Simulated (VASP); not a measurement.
# HgTe (Fm-3m) in VASP: further runs

One crystal, HgTe, is run at these levels: LDA, vdW-DF; tasks: single point, relaxation of the atoms.

Program: VASP 6.6.1. These are calculated values, not measurements. Logs are shortened: lines on timing, memory, paths and dates and some standing lists are left out, and cuts for length are marked.

### Step 1. Starting point

The structure is cubic, space group Fm-3m (No. 225). The conventional cell has a = 6.360 Å, b = 6.360 Å, c = 6.360 Å, α = 90.00°, β = 90.00°, γ = 90.00°. Hg (site symmetry m-3m) has 6 Te at 3.18 Å as nearest neighbours. Around Te (site symmetry m-3m) lie 6 Hg at 3.18 Å.

Measurements of this composition are mostly on another form, of space group No. 216.

### Step 2. Single point, LDA

Contents of INCAR:

```
SYSTEM = HgTe
PREC     = Accurate       ! precision mode
ENCUT    = 520            ! plane-wave cutoff, eV
EDIFF    = 1E-6           ! SCF threshold, eV
ISMEAR   = 0              ! smearing method
SIGMA    = 0.1            ! smearing width, eV
LREAL    = .FALSE.        ! projectors in reciprocal space
LASPH    = .TRUE.         ! aspherical terms in the spheres
NELM     = 60             ! most SCF steps
ALGO     = Normal         ! electronic algorithm
ISIF     = 2              ! what is computed and relaxed
LWAVE    = .FALSE.        ! write WAVECAR
LCHARG   = .FALSE.        ! write CHGCAR
```

Contents of KPOINTS:

```
regular mesh
0
G
  7 7 7
  0 0 0
```

Contents of POSCAR:

```
HgTe
4.4972
    0.000000000000      0.707106644134      0.707106644134
    0.707106644134      0.000000000000      0.707106644134
    0.707106644134      0.707106644134      0.000000000000
Hg Te
1 1
Direct
    0.0000000000      0.0000000000      0.0000000000
    0.5000000000      0.5000000000      0.5000000000
```

Potentials or basis: VASP PAW LDA potentials, release 64 (Hg, Te).

Run with:

```
cat potpaw_LDA.64/Hg/POTCAR potpaw_LDA.64/Te/POTCAR > POTCAR
mpirun -np 1 vasp_std > vasp.out
```

OUTCAR:

```text
SYSTEM = HgTe
   PREC = Accurate
   ENCUT = 520
   EDIFF = 1E-6
   ISMEAR = 0
   LREAL = .FALSE.
   LASPH = .TRUE.
   NELM = 60
   ISIF = 2

 ion  position               nearest neighbor table
   1  0.000  0.000  0.000-   2 3.18   2 3.18   2 3.18   2 3.18   2 3.18   2 3.18
   2  0.500  0.500  0.500-   1 3.18   1 3.18   1 3.18   1 3.18   1 3.18   1 3.18

  LATTYP: Found a face centered cubic cell.
 ALAT       =     6.3600000000

  Lattice vectors:

 A1 = (   0.0000000000,   3.1800000000,   3.1800000000)
 A2 = (   3.1800000000,   0.0000000000,   3.1800000000)
 A3 = (   3.1800000000,   3.1800000000,   0.0000000000)

Analysis of symmetry for initial positions (statically):
=====================================================================
 Subroutine PRICEL returns:
 Original cell was already a primitive cell.

 Routine SETGRP: Setting up the symmetry group for a
 face centered cubic supercell.

 Subroutine GETGRP returns: Found 48 space group operations
 (whereof 48 operations were pure point group operations)
 out of a pool of 48 trial point group operations.

The static configuration has the point symmetry O_h .

Analysis of symmetry for dynamics (positions and initial velocities):
=====================================================================
 Subroutine PRICEL returns:
 Original cell was already a primitive cell.

 Routine SETGRP: Setting up the symmetry group for a
 face centered cubic supercell.

 Subroutine GETGRP returns: Found 48 space group operations
 (whereof 48 operations were pure point group operations)
 out of a pool of 48 trial point group operations.

The dynamic configuration has the point symmetry O_h .

 Subroutine INISYM returns: Found 48 space group operations
 (whereof 48 operations are pure point group operations),
 and found     1 'primitive' translations

----------------------------------------------------------------------------------------

                                     Primitive cell

  volume of cell :      64.3149

  direct lattice vectors                    reciprocal lattice vectors
     0.000000000  3.180000000  3.180000000    -0.157232704  0.157232704  0.157232704
     3.180000000  0.000000000  3.180000000     0.157232704 -0.157232704  0.157232704
     3.180000000  3.180000000  0.000000000     0.157232704  0.157232704 -0.157232704

  length of vectors
     4.497199128  4.497199128  4.497199128     0.272335033  0.272335033  0.272335033

  position of ions in fractional coordinates (direct lattice)
     0.000000000  0.000000000  0.000000000
     0.500000000  0.500000000  0.500000000

  ion indices of the primitive-cell ions
   primitive index   ion index
                 1           1
                 2           2

----------------------------------------------------------------------------------------

 KPOINTS: regular mesh

Automatic generation of k-mesh.
 Grid dimensions read from file:
 generate k-points for:    7    7    7

 Generating k-lattice:

  Cartesian coordinates                     Fractional coordinates (reciprocal lattice)
    -0.022461815  0.022461815  0.022461815     0.142857143  0.000000000  0.000000000
     0.022461815 -0.022461815  0.022461815     0.000000000  0.142857143  0.000000000
     0.022461815  0.022461815 -0.022461815     0.000000000  0.000000000  0.142857143

  Length of vectors
     0.038905005  0.038905005  0.038905005

  Shift w.r.t. Gamma in fractional coordinates (k-lattice)
     0.000000000  0.000000000  0.000000000

 Subroutine IBZKPT returns following result:
 ===========================================

 Found     20 irreducible k-points:

 Following reciprocal coordinates:
            Coordinates               Weight
  0.000000  0.000000  0.000000      1.000000
  0.142857  0.000000  0.000000      8.000000
  0.285714  0.000000  0.000000      8.000000
  0.428571  0.000000  0.000000      8.000000
  0.142857  0.142857  0.000000      6.000000
  0.285714  0.142857  0.000000     24.000000
[... 12 lines left out ...]
 -0.428571  0.428571  0.142857     24.000000
 -0.285714  0.428571  0.142857     24.000000
   k-points           NKPTS =     20   k-points in BZ     NKDIM =     20   number of bands    NBANDS=     13
   number of dos      NEDOS =    301   number of ions     NIONS =      2
   total plane-waves  NPLWV =  46656
   dimension x,y,z NGX =    36 NGY =   36 NGZ =   36
   dimension x,y,z NGXF=    72 NGYF=   72 NGZF=   72
   ions per type =               1   1
   NGX,Y,Z   is equivalent  to a cutoff of  13.31, 13.31, 13.31 a.u.
   NGXF,Y,Z  is equivalent  to a cutoff of  26.62, 26.62, 26.62 a.u.
 SYSTEM =  HgTe
   PREC   = accura    normal or accurate (medium, high low for compatibility)
   ISTART =      0    job   : 0-new  1-cont  2-samecut
   ICHARG =      2    charge: 1-file 2-atom 10-const
   ISPIN  =      1    spin polarized calculation?
   LNONCOLLINEAR =      F non collinear calculations
   LSORBIT =      F    spin-orbit coupling
   LASPH  =      T    aspherical Exc in radial PAW
   ENCUT  =  520.0 eV  38.22 Ry    6.18 a.u.   8.36  8.36  8.36*2*pi/ulx,y,z
   NELM   =     60;   NELMIN=  2; NELMDL= -5     # of ELM steps
   EDIFF  = 0.1E-05   stopping-criterion for ELM
   LREAL  =      F    real-space projection
   EDIFFG = 0.1E-04   stopping-criterion for IOM
   NSW    =      0    number of steps for IOM
   IBRION =     -1    ionic relax: 0-MD 1-quasi-New 2-CG
   NFREE  =      0    steps in history (QN), initial steepest desc. (CG)
   ISIF   =      2    stress and relaxation
   ISYM   =      2    0-nonsym 1-usesym 2-fastsym
   POTIM  = 0.5000    time-step for ionic-motion
   TEBEG  =    0.0;   TEEND  =   0.0 temperature during run
   PSTRESS=    0.0 pullay stress
   NELECT =      18.0000    total number of electrons
   NUPDOWN=      -1.0000    fix difference up-down
   EMIN   =  10.00;   EMAX   =-10.00  energy-range for DOS
   EFERMI =   0.00;   METHOD = LEGACY
   ISMEAR =     0;   SIGMA  =   0.10  broadening in eV -4-tet -1-fermi 0-gaus
   EFERMI_NEDOS =   21; number of points for ismear=-14 and -15
   IALGO  =     38    algorithm
   IMIX   =      4    mixing-type and parameters
     AMIX     =   0.40;   BMIX     =  1.00
     AMIX_MAG =   1.60;   BMIX_MAG =  1.00
  volume/ion in A,a.u.               =      32.16       217.01
  Fermi-wavevector in a.u.,A,eV,Ry     =   1.070850  2.023613 15.602062  1.146719
  Thomas-Fermi vector in A             =   2.206572
   LORBIT       =      0    0 simple, 1 ext, 2 COOP (PROOUT), +10 PAW based schemes
   GGA     = CA    functional components
   LHFCALC =     F    Hartree Fock is set to
   AEXX    =    0.0000 exact exchange contribution
   IVDW    =     0    specifies the selected vdW correction
   LEPSILON=     F    determine dielectric tensor
   LRPA    =     F    only Hartree local field effects (RPA)
 non-spin polarized calculation
 Gauss-broadening in eV      SIGMA  =   0.10
  energy-cutoff  :      520.00
  volume of cell :       64.31
 maximum number of plane-waves:      1759
 NGX is ok and might be reduce to    36
   NGX = 17   NGY = 17   NGZ = 17

 number of electron      17.9999998 magnetization

 Free energy of the ion-electron system (eV)
  ---------------------------------------------------
  ext. energy  EPLUGINS =         0.00000000
  ---------------------------------------------------
  free energy    TOTEN  =        -4.59102125 eV

  energy without entropy =       -4.58671671  energy(sigma->0) =       -4.58886898

 E-fermi :   2.9225     XC(G=0):  -9.5735

 val. band max:        2.9040086188   @ k =  -0.1429   0.1429   0.0000
 cond. band min:       3.0145329575   @ k =   0.4286   0.0000   0.0000
 fundamental gap:      0.1105243387
 Fermi energy:         2.9225305555

 k-point     1 :       0.0000    0.0000    0.0000
  band No.  band energies     occupation
      1      -8.4068      2.00000
      2      -3.3934      2.00000
      3      -3.3934      2.00000
      4      -3.3386      2.00000
      5      -3.3386      2.00000
      6      -3.3386      2.00000
      7       1.3897      2.00000
      8       2.3515      2.00000
      9       2.3515      2.00000
     10       2.3515      2.00000
     11      10.2508      0.00000
     12      10.2509      0.00000
     13      10.2512      0.00000

 k-point     2 :       0.1429    0.0000    0.0000
  band No.  band energies     occupation
      1      -8.2724      2.00000
      2      -3.4380      2.00000
      3      -3.4380      2.00000
      4      -3.3532      2.00000
      5      -3.3196      2.00000
      6      -3.3196      2.00000
      7       0.1362      2.00000
      8       2.4667      2.00000
      9       2.4667      2.00000
     10       3.5411      0.00000
     11       8.6102      0.00000
     12       9.1774      0.00000
     13       9.1774      0.00000

 k-point     3 :       0.2857    0.0000    0.0000
  band No.  band energies     occupation
      1      -7.9267      2.00000
      2      -3.5413      2.00000
      3      -3.5413      2.00000
      4      -3.4209      2.00000
      5      -3.2690      2.00000
      6      -3.2690      2.00000
      7      -1.2379      2.00000
      8       2.7490      1.98587
      9       2.7490      1.98587
     10       4.7123      0.00000
     11       7.0813      0.00000
     12       7.8721      0.00000
     13       7.8721      0.00000
[... 241 lines left out ...]
 k-point    19 :      -0.4286    0.4286    0.1429
  band No.  band energies     occupation
      1      -7.5822      2.00000
      2      -3.4465      2.00000
      3      -3.4002      2.00000
      4      -3.2634      2.00000
      5      -3.1787      2.00000
      6      -2.9984      2.00000
      7      -1.0343      2.00000
      8       0.3771      2.00000
      9       0.7902      2.00000
     10       3.1087      0.00848
     11       8.4652      0.00000
     12       8.7031      0.00000
     13      10.5447      0.00000

 k-point    20 :      -0.2857    0.4286    0.1429
  band No.  band energies     occupation
      1      -7.5251      2.00000
      2      -3.5315      2.00000
      3      -3.3754      2.00000
      4      -3.3099      2.00000
      5      -3.1783      2.00000
      6      -2.9782      2.00000
      7      -1.1861      2.00000
      8       0.0835      2.00000
      9       0.9197      2.00000
     10       4.0848      0.00000
     11       7.5383      0.00000
     12       9.2356      0.00000
     13       9.8081      0.00000

------------------------ aborting loop because EDIFF is reached ----------------------------------------

  FORCE on cell =-STRESS in cart. coord.  units (eV):
  Direction    XX          YY          ZZ          XY          YZ          ZX
  --------------------------------------------------------------------------------------
  -------------------------------------------------------------------------------------
  Total       -3.0952757     -3.0952757     -3.0952757      0.0000000      0.0000000      0.0000000
  in kB      -77.1078447    -77.1078447    -77.1078447      0.0000000      0.0000000      0.0000000
  external PRESSURE =     -77.1078447 kB  Pullay stress =       0.0000000 kB

 VOLUME and BASIS-vectors are now :
 -----------------------------------------------------------------------------
  energy-cutoff  :      520.00
  volume of cell :       64.31
      direct lattice vectors                 reciprocal lattice vectors
     0.000000000  3.180000000  3.180000000    -0.157232704  0.157232704  0.157232704
     3.180000000  0.000000000  3.180000000     0.157232704 -0.157232704  0.157232704
     3.180000000  3.180000000  0.000000000     0.157232704  0.157232704 -0.157232704

 POSITION                                       TOTAL-FORCE (eV/Angst)
 -----------------------------------------------------------------------------------
      0.00000      0.00000      0.00000        -0.000000     -0.000000     -0.000000
      3.18000      3.18000      3.18000         0.000000      0.000000      0.000000
 -----------------------------------------------------------------------------------
    total drift:                               -0.000000      0.000000      0.000000

  FREE ENERGIE OF THE ION-ELECTRON SYSTEM (eV)
  ---------------------------------------------------
  free  energy   TOTEN  =        -4.5910212453 eV

  energy  without entropy=       -4.5867167088  energy(sigma->0) =       -4.58886898
```

It took 14 s on 1 thread of AMD EPYC 9R45 (Zen 5), shared host; peak memory 0.14 GiB.

Results:

```yaml
Free_energy: -4.5910 eV
Pressure: -7.7 GPa
Band_gap_on_the_k_mesh: none (metal or under the smearing width)
```

The run has no spin-orbit coupling, so splittings on Hg, Te are missing.

(Part 1 of 2 ends here.)
